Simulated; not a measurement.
The system is InBi.

```
Bi In
1.0
     4.95890    0.00000    0.00000
     0.00000    4.95890    0.00000
     0.00000    0.00000    4.83960
Bi In
2 2
Cartesian
  2.4794 0.0000 2.9434
  0.0000 2.4794 1.8962
  2.4794 2.4794 0.0000
  0.0000 0.0000 0.0000
```

Program: an electronic-structure code. Alike in all runs: potentials or basis built-in PAW; no spin polarisation; cell as given; smearing fermi-dirac 0.05 eV.

Task: Order these runs on this cell by their pressure, lowest first.
A. level r2SCAN; k mesh 6 × 6 × 6; cutoff (eV) 500; points for each segment of the path 14; mesh quality not flagged
B. level B3LYP; k mesh 3 × 3 × 3; cutoff (eV) 420; mesh quality coarse
C. level BLYP; k mesh 6 × 6 × 6; cutoff (eV) 420; points for each segment of the path 14; mesh quality not flagged

Result: A (0.8 GPa), B (3.5 GPa), C (5.7 GPa).

Caveats: some runs use coarse meshes; the PAW data sets come from PBE, with cores solved anew for the run's functional, which leaves a small shift of forces and pressure; the thresholds are loose for stress (some runs).

Runs at the PBE level aren't shown here.

Wall time of the runs with 4 atoms in the input: BLYP band structure, 4 s; r2SCAN band structure, 7.3 s; B3LYP single point, 12 s. They ran on 2 threads of AMD EPYC 9R45 (Zen 5). Each time covers all that its run computed. The hosts were shared, so the times are rough. The program was a development build.
